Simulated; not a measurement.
# InP: what the functional changes

Aim: hold the geometry of InP and change the functional (LDA, PBEsol, r²SCAN), with LAPW and PAW, to see how pressure and electronic structure move. Some runs scale the volume too.

The COD entry's cell or inner coordinates are ideal or old and differ from later refinements, so a difference from it is no clean test against experiment.

Program: an electronic-structure code. Level of theory: DFT, scalar-relativistic, functionals as named in each step. These are calculated values, not measurements.

**What was measured.**

A printed reference work, data compilation reports, for a bulk crystal of InP at 1.6 K: band gap 1.4236 eV (direct).

How close the calculation comes is told below.

### Step 1. Starting point

Symmetry: F-43m, No. 216, cubic system. Conventional cell: a = 5.861 Å, b = 5.861 Å, c = 5.861 Å, α = 90.00°, β = 90.00°, γ = 90.00°. Around In (site symmetry -43m) lie 4 P at 2.54 Å. Around P (site symmetry -43m) lie 4 In at 2.54 Å.

Structure file:

```cif
data_structure
_symmetry_space_group_name_H-M 'P 1'
_symmetry_Int_Tables_number 1
_cell_length_a 4.1444
_cell_length_b 4.1444
_cell_length_c 4.1444
_cell_angle_alpha 60.000
_cell_angle_beta 60.000
_cell_angle_gamma 60.000
_cell_volume 50.33
loop_
_atom_site_label
_atom_site_type_symbol
_atom_site_fract_x
_atom_site_fract_y
_atom_site_fract_z
_atom_site_occupancy
In1 In 0.00000 0.00000 0.00000 1
P1 P 0.75000 0.75000 0.75000 1
```

Atoms are numbered in the order of the input: In1, P2.

### Step 2. LDA, LAPW

input.yaml reads:

```yaml
crystal:
  lattice:
    - [0.0, 2.9305, 2.9305]
    - [2.9305, 0.0, 2.9305]
    - [2.9305, 2.9305, 0.0]
  atoms:
    - { symbol: In, position: [0.0, 0.0, 0.0] }
    - { symbol: P, position: [0.75, 0.75, 0.75] }
kpoints:
  mp_grid: { grid: [12, 12, 12] }
  band_path:
    path:
      - [0.0, 0.0, 0.0]
      - [-0.5, -0.5, 0.0]
      - [-0.375, -0.375, 0.25]
      - [-0.375, 0.0, 0.375]
      - [0.0, 0.0, 0.0]
      - [0.0, 0.0, 0.5]
      - [-0.5, -0.25, 0.25]
      - [-0.5, -0.5, 0.0]
    npoints: 5
scf:
  occupations: { method: fermi_dirac, width: 0.05 }
hamiltonian:
  xc: lda
  pseudopotentials: { kind: all_electron, lapw: { basis_error: 0.001 } }
output:
  forces: true
  stress: true
  eigenvalues: true
```

Log, cut to the lines that bear on the results:

```text
LAPW: plane waves up to 8.023 Å⁻¹, error target 1.0e-3 eV per atom; small_component_spin mean_spin; P in spheres of 1.106 Å, 13 of its electrons in bands, Dirac shells []; In in spheres of 1.432 Å, 21 of its electrons in bands, Dirac shells []
[...]
Pseudopotentials: kind: all_electron
Pseudopotential: In, LAPW, valence charge 21, Koelling and Harmon's equation, gaussian nucleus
Pseudopotential: P, LAPW, valence charge 13, Koelling and Harmon's equation, gaussian nucleus
Functional definition: SPW92
[...]
Crystal: 2 atoms, lattice volume = 50.333 Å³
Basis set: ecut = 245.2298830123786 eV, 459 PW (Γ), exchange–correlation at level 2
Bands: 21, of which v1, the nominal top of the filled ones, is band 17 counted from 1 (16 counted from 0)
Symmetry: 24 space group operations
Space group: F-43m (ITA 216), of the structure as read, at distance tolerance 3.7e-5 Å
k-points: 72 of 1728 (time reversal used)
[...]
SCF iter   1: F=—  HF=-169185.640585 eV  |F-HF|=—  |Δ(HF+E_count)|=         —  Δρ=3.49e-2  dr2=1.11e0  ethr=3.27e-3  ⟨swp⟩=2.0  Hψ=10348  notcnv=0
[...]
the basis was enlarged: its passes take 752.8 KiB over the memory plan, 1 of 1 planned eigensolver slots
[...]
SCF iter   7: F=-169185.216724 eV  HF=-169185.216724 eV  |F-HF|=0.00e0  |Δ(HF+E_count)|=   8.45e-8  Δρ=1.80e-6  dr2=1.06e-9  ethr=4.64e-10  ⟨swp⟩=2.5  Hψ=4219  notcnv=0
[...]
NSCF: frozen V_eff on 36 k-points
SCF converged after 7 iterations
Free energy (F): -169185.216724 eV
[...]
E sigma→0 (E₀):  -169185.216716 eV
Entropy (-TS):   -0.000016 eV (-0.008 meV/atom)
Fermi energy:    9.139429 eV
[...]
--- Forces (eV/Å), atoms counted from 1 ---
  atom   1  In     0.00000000    -0.00000000    -0.00000000
  atom   2  P     -0.00000000     0.00000000     0.00000000
[...]
--- Stress (GPa, compression-positive) ---
       -1.188345      -0.000000      -0.000000
       -0.000000      -1.188345       0.000000
       -0.000000       0.000000      -1.188345
  P = ⅓ Tr σ = -1.1883 GPa (-11.883 kbar)
--- Band table (eV; the first three rows and the last of 72) ---
  k-point 0: bands = ["-157.8977", "-109.2427", "-109.2427", "-109.2427", "-105.7884", "-64.3882", "-64.3882", "-64.3882", "-5.3199", "-5.3199", "-5.3199", "-5.1638", "-5.1638", "-2.7097", "8.8487", "8.8487", "8.8487", "9.3294", "12.8084", "12.8084", "12.8084"]
[...]
```

Run time: 20 min. Hardware: 1 thread, shared host.

Result: pressure -1.19 GPa; gap 0.48 eV, direct at Γ.

### Step 3. LDA, PAW

Changes to input.yaml since step 2:

```diff
@@ -25,3 +25,3 @@
   xc: lda
-  pseudopotentials: { kind: all_electron, lapw: { basis_error: 0.001 } }
+  pseudopotentials: { kind: paw }
 output:
@@ -30 +30,2 @@
   eigenvalues: true
+  efg: { contact_densities: true }
```

Log, cut to the lines that bear on the results:

```text
In: output.efg is read without spin–orbit coupling, which moves field gradients at and beside such atoms by some per cent and up to a factor of two; PAW files take it under magnetization.noncollinear and magnetization.spin_orbit
[...]
Pseudopotentials: kind: paw
Pseudopotential: In, paw, valence charge 13, recommended cutoff 420 eV (normal)
Pseudopotential: P, paw, valence charge 5, recommended cutoff 420 eV (normal)
[... 1 set-up line as earlier in the session ...]
[...]
Crystal: 2 atoms, lattice volume = 50.333 Å³
Basis set: ecut = 420 eV, 941 PW (Γ)
Bands: 13, of which v1, the nominal top of the filled ones, is band 9 counted from 1 (8 counted from 0)
[... 2 set-up lines as earlier in the session ...]
k-points: 72 of 1728 (time reversal used)
[...]
--- Forces (eV/Å), atoms counted from 1 ---
  atom   1  In    -0.00000000    -0.00000000     0.00000000
  atom   2  P      0.00000000     0.00000000    -0.00000000
[...]
--- Stress (GPa, compression-positive) ---
       -1.193266      -0.000000      -0.000000
       -0.000000      -1.193266       0.000000
       -0.000000       0.000000      -1.193266
  P = ⅓ Tr σ = -1.1933 GPa (-11.933 kbar)
--- PAW observables at the nuclei: V_zz in 10²¹ V/m², potentials from the cell's mean, atoms counted from 1 ---
  atom   1  In V_zz =    -0.000000   η = 0.0000   by run symmetry: forbidden
            electrostatic potential = -7936.144158 V   contact ρ = 1128461.778643 e/Å³
  atom   2  P  V_zz =    +0.000000   η = 0.0000   by run symmetry: forbidden
            electrostatic potential = -1495.313228 V   contact ρ = 15881.130920 e/Å³
--- Band table (eV; the first three rows and the last of 72) ---
  k-point 0: bands = ["-7.4326", "-7.4326", "-7.4326", "-7.2772", "-7.2772", "-4.8168", "6.7409", "6.7409", "6.7409", "7.2234", "10.6999", "10.6999", "10.6999"]
[...]
```

Run time: 9.1 s. Hardware: 1 thread, shared host.

This run gives: pressure -1.19 GPa; gap 0.48 eV, direct at Γ.

### Step 4. PBEsol, LAPW

Changes to input.yaml since step 3:

```diff
@@ -24,4 +24,4 @@
 hamiltonian:
-  xc: lda
-  pseudopotentials: { kind: paw }
+  xc: pbesol
+  pseudopotentials: { kind: all_electron, lapw: { basis_error: 0.001 } }
 output:
@@ -30,2 +30 @@
   eigenvalues: true
-  efg: { contact_densities: true }
```

Log, cut to the lines that bear on the results:

```text
LAPW: plane waves up to 8.016 Å⁻¹, error target 1.0e-3 eV per atom; small_component_spin mean_spin; P in spheres of 1.105 Å, 13 of its electrons in bands, Dirac shells []; In in spheres of 1.432 Å, 21 of its electrons in bands, Dirac shells []
[...]
[... 3 set-up lines as earlier in the session ...]
Functional definition: PBEsol
[...]
Crystal: 2 atoms, lattice volume = 50.333 Å³
Basis set: ecut = 244.79313198943868 eV, 411 PW (Γ), exchange–correlation at level 2
Bands: 21, of which v1, the nominal top of the filled ones, is band 17 counted from 1 (16 counted from 0)
[... 2 set-up lines as earlier in the session ...]
[...]
the basis was enlarged: its passes take 844.7 KiB over the memory plan, 1 of 1 planned eigensolver slots
[...]
SCF iter   7: F=-169267.325753 eV  HF=-169267.325753 eV  |F-HF|=3.75e-9  |Δ(HF+E_count)|=   5.90e-7  Δρ=2.70e-6  dr2=4.32e-9  ethr=1.03e-9  ⟨swp⟩=3.0  Hψ=4454  notcnv=0
[...]
NSCF: frozen V_eff on 36 k-points
SCF converged after 7 iterations
Free energy (F): -169267.325753 eV
[...]
E sigma→0 (E₀):  -169267.325751 eV
Entropy (-TS):   -0.000005 eV (-0.003 meV/atom)
Fermi energy:    9.355196 eV
[...]
--- Forces (eV/Å), atoms counted from 1 ---
  atom   1  In     0.00000000    -0.00000000    -0.00000000
  atom   2  P     -0.00000000     0.00000000    -0.00000000
[...]
--- Stress (GPa, compression-positive) ---
        0.609423       0.000000      -0.000000
        0.000000       0.609423       0.000000
       -0.000000       0.000000       0.609423
  P = ⅓ Tr σ = 0.6094 GPa (6.094 kbar)
--- Band table (eV; the first three rows and the last of 72) ---
[... band rows left out ...]
[...]
```

Run time: 30 s. Hardware: 1 thread, shared host.

This run gives: pressure 0.61 GPa; gap 0.62 eV, direct at Γ.

### Step 5. PBEsol, PAW

Changes to input.yaml since step 4:

```diff
@@ -25,3 +25,3 @@
   xc: pbesol
-  pseudopotentials: { kind: all_electron, lapw: { basis_error: 0.001 } }
+  pseudopotentials: { kind: paw }
 output:
@@ -30 +30,2 @@
   eigenvalues: true
+  efg: { contact_densities: true }
```

Log, cut to the lines that bear on the results:

```text
In: output.efg is read without spin–orbit coupling, which moves field gradients at and beside such atoms by some per cent and up to a factor of two; PAW files take it under magnetization.noncollinear and magnetization.spin_orbit
[...]
[... 4 set-up lines as earlier in the session ...]
[...]
Crystal: 2 atoms, lattice volume = 50.333 Å³
Basis set: ecut = 420 eV, 941 PW (Γ), exchange–correlation on 60×60×60 points (8 copies of the dense FFT grid, shifted against one another)
Bands: 13, of which v1, the nominal top of the filled ones, is band 9 counted from 1 (8 counted from 0)
[... 2 set-up lines as earlier in the session ...]
[...]
Fermi energy:    7.251233 eV
[...]
--- Forces (eV/Å), atoms counted from 1 ---
  atom   1  In    -0.00000000    -0.00000000     0.00000000
  atom   2  P      0.00000000    -0.00000000    -0.00000000
[...]
--- Stress (GPa, compression-positive) ---
        0.609287       0.000000       0.000000
       -0.000000       0.609287       0.000000
       -0.000000       0.000000       0.609287
  P = ⅓ Tr σ = 0.6093 GPa (6.093 kbar)
--- PAW observables at the nuclei: V_zz in 10²¹ V/m², potentials from the cell's mean, atoms counted from 1 ---
  atom   1  In V_zz =    -0.000000   η = 0.0000   by run symmetry: forbidden
            electrostatic potential = -7936.295029 V   contact ρ = 1131350.457872 e/Å³
  atom   2  P  V_zz =    -0.000000   η = 0.0000   by run symmetry: forbidden
            electrostatic potential = -1495.014127 V   contact ρ = 15962.960072 e/Å³
--- Band table (eV; the first three rows and the last of 72) ---
  k-point 0: bands = ["-7.2658", "-7.2658", "-7.2658", "-7.1103", "-7.1103", "-4.6529", "6.8924", "6.8924", "6.8924", "7.5094", "10.9047", "10.9047", "10.9047"]
[...]
```

Wall time 8.3 s (1 thread, shared host).

Result: pressure 0.61 GPa; gap 0.62 eV, direct at Γ.

### Step 6. PBEsol, LAPW, volume × 0.96

input.yaml reads:

```yaml
crystal:
  lattice:
    - [0.0, 2.8908937935, 2.8908937935]
    - [2.8908937935, 0.0, 2.8908937935]
    - [2.8908937935, 2.8908937935, 0.0]
  atoms:
    - { symbol: In, position: [0.0, 0.0, 0.0] }
    - { symbol: P, position: [0.75, 0.75, 0.75] }
kpoints:
  mp_grid: { grid: [12, 12, 12] }
scf:
  occupations: { method: fermi_dirac, width: 0.05 }
hamiltonian:
  xc: pbesol
  pseudopotentials: { kind: all_electron, lapw: { basis_error: 0.001 } }
output:
  forces: true
  stress: true
  eigenvalues: true
```

Log, cut to the lines that bear on the results:

```text
LAPW: plane waves up to 8.162 Å⁻¹, error target 1.0e-3 eV per atom; small_component_spin mean_spin; P in spheres of 1.092 Å, 13 of its electrons in bands, Dirac shells []; In in spheres of 1.411 Å, 21 of its electrons in bands, Dirac shells []
[...]
[... 4 set-up lines as earlier in the session ...]
[...]
Crystal: 2 atoms, lattice volume = 48.320 Å³
Basis set: ecut = 253.7854678906205 eV, 459 PW (Γ), exchange–correlation at level 2
Bands: 21, of which v1, the nominal top of the filled ones, is band 17 counted from 1 (16 counted from 0)
[... 1 set-up line as earlier in the session ...]
Space group: F-43m (ITA 216), of the structure as read, at distance tolerance 3.6e-5 Å
[...]
the basis was enlarged: its passes take 235.3 KiB over the memory plan, 1 of 1 planned eigensolver slots
[...]
SCF iter   7: F=-169267.299321 eV  HF=-169267.299321 eV  |F-HF|=3.20e-9  |Δ(HF+E_count)|=   5.57e-7  Δρ=2.59e-6  dr2=3.84e-9  ethr=1.02e-9  ⟨swp⟩=3.0  Hψ=4446  notcnv=0
[...]
SCF converged after 7 iterations
Free energy (F): -169267.299321 eV
[...]
E sigma→0 (E₀):  -169267.299321 eV
Entropy (-TS):   -0.000001 eV (-0.000 meV/atom)
Fermi energy:    10.081153 eV
[...]
--- Forces (eV/Å), atoms counted from 1 ---
  atom   1  In     0.00000000    -0.00000000     0.00000000
  atom   2  P     -0.00000000     0.00000000    -0.00000000
[...]
--- Stress (GPa, compression-positive) ---
        3.722297       0.000000      -0.000000
        0.000000       3.722297       0.000000
       -0.000000       0.000000       3.722297
  P = ⅓ Tr σ = 3.7223 GPa (37.223 kbar)
--- Band table (eV; the first three rows and the last of 72) ---
[... band rows left out ...]
[...]
```

Wall time 26 s (1 thread, shared host).

Read from it: pressure 3.72 GPa; gap on the k mesh 0.83 eV.

### Step 7. PBEsol, PAW, volume × 0.96

Changes to input.yaml since step 6:

```diff
@@ -14,3 +14,3 @@
   xc: pbesol
-  pseudopotentials: { kind: all_electron, lapw: { basis_error: 0.001 } }
+  pseudopotentials: { kind: paw }
 output:
@@ -19 +19,2 @@
   eigenvalues: true
+  efg: { contact_densities: true }
```

Log, cut to the lines that bear on the results:

```text
In: output.efg is read without spin–orbit coupling, which moves field gradients at and beside such atoms by some per cent and up to a factor of two; PAW files take it under magnetization.noncollinear and magnetization.spin_orbit
[...]
[... 4 set-up lines as earlier in the session ...]
[...]
Crystal: 2 atoms, lattice volume = 48.320 Å³
Basis set: ecut = 420 eV, 941 PW (Γ), exchange–correlation on 60×60×60 points (8 copies of the dense FFT grid, shifted against one another)
Bands: 13, of which v1, the nominal top of the filled ones, is band 9 counted from 1 (8 counted from 0)
[... 2 set-up lines as earlier in the session ...]
[...]
Fermi energy:    7.889786 eV
[...]
--- Forces (eV/Å), atoms counted from 1 ---
  atom   1  In    -0.00000000     0.00000000     0.00000000
  atom   2  P      0.00000000    -0.00000000    -0.00000000
[...]
--- Stress (GPa, compression-positive) ---
        3.727356       0.000000      -0.000000
        0.000000       3.727356       0.000000
       -0.000000       0.000000       3.727356
  P = ⅓ Tr σ = 3.7274 GPa (37.274 kbar)
--- PAW observables at the nuclei: V_zz in 10²¹ V/m², potentials from the cell's mean, atoms counted from 1 ---
  atom   1  In V_zz =    +0.000000   η = 0.0000   by run symmetry: forbidden
            electrostatic potential = -7936.889107 V   contact ρ = 1131349.790837 e/Å³
  atom   2  P  V_zz =    +0.000000   η = 0.0000   by run symmetry: forbidden
            electrostatic potential = -1495.674586 V   contact ρ = 15962.377676 e/Å³
--- Band table (eV; the first three rows and the last of 72) ---
  k-point 0: bands = ["-6.8276", "-6.8276", "-6.8276", "-6.6502", "-6.6502", "-4.4115", "7.4243", "7.4243", "7.4243", "8.2590", "11.4301", "11.4301", "11.4301"]
[...]
```

It took 6.3 s on 1 thread, shared host.

In short: pressure 3.73 GPa; gap on the k mesh 0.83 eV.

### Step 8. r²SCAN, LAPW

input.yaml reads:

```yaml
crystal:
  lattice:
    - [0.0, 2.9305, 2.9305]
    - [2.9305, 0.0, 2.9305]
    - [2.9305, 2.9305, 0.0]
  atoms:
    - { symbol: In, position: [0.0, 0.0, 0.0] }
    - { symbol: P, position: [0.75, 0.75, 0.75] }
kpoints:
  mp_grid: { grid: [12, 12, 12] }
  band_path:
    path:
      - [0.0, 0.0, 0.0]
      - [-0.5, -0.5, 0.0]
      - [-0.375, -0.375, 0.25]
      - [-0.375, 0.0, 0.375]
      - [0.0, 0.0, 0.0]
      - [0.0, 0.0, 0.5]
      - [-0.5, -0.25, 0.25]
      - [-0.5, -0.5, 0.0]
    npoints: 5
scf:
  occupations: { method: fermi_dirac, width: 0.05 }
hamiltonian:
  xc: r2scan
  pseudopotentials: { kind: all_electron, lapw: { basis_error: 0.001 } }
output:
  forces: true
  stress: true
  eigenvalues: true
```

Log, cut to the lines that bear on the results:

```text
LAPW: plane waves up to 8.013 Å⁻¹, error target 1.0e-3 eV per atom; small_component_spin mean_spin; P in spheres of 1.105 Å, 13 of its electrons in bands, Dirac shells []; In in spheres of 1.433 Å, 21 of its electrons in bands, Dirac shells []
[...]
[... 3 set-up lines as earlier in the session ...]
Functional definition: r2SCAN
[...]
Crystal: 2 atoms, lattice volume = 50.333 Å³
Basis set: ecut = 244.6137996932786 eV, 411 PW (Γ), exchange–correlation at level 3
Bands: 21, of which v1, the nominal top of the filled ones, is band 17 counted from 1 (16 counted from 0)
[... 2 set-up lines as earlier in the session ...]
[...]
the basis was enlarged: its passes take 2.4 MiB over the memory plan, 1 of 1 planned eigensolver slots
[...]
SCF iter   7: F=-169381.710402 eV  HF=-169381.710402 eV  |F-HF|=2.31e-8  |Δ(HF+E_count)|=   2.43e-6  Δρ=5.50e-6  dr2=1.36e-8  dr2_τ=9.13e-9  ethr=5.39e-9  ⟨swp⟩=3.0  Hψ=4467  notcnv=0
[...]
NSCF: frozen V_eff on 36 k-points
SCF converged after 7 iterations
Free energy (F): -169381.710402 eV
[...]
E sigma→0 (E₀):  -169381.710402 eV
Entropy (-TS):   -0.000000 eV (-0.000 meV/atom)
Fermi energy:    9.551610 eV
[...]
--- Forces (eV/Å), atoms counted from 1 ---
  atom   1  In     0.00000000    -0.00000000    -0.00000000
  atom   2  P     -0.00000000     0.00000000     0.00000000
[...]
--- Stress (GPa, compression-positive) ---
        1.683584       0.000000      -0.000000
        0.000000       1.683584       0.000000
       -0.000000       0.000000       1.683584
  P = ⅓ Tr σ = 1.6836 GPa (16.836 kbar)
--- Band table (eV; the first three rows and the last of 72) ---
[... band rows left out ...]
[...]
```

Run time: 33 s. Hardware: 1 thread, shared host.

This run gives: pressure 1.68 GPa; gap 1.16 eV, direct at Γ.

(Continued in part 2 of 2.)
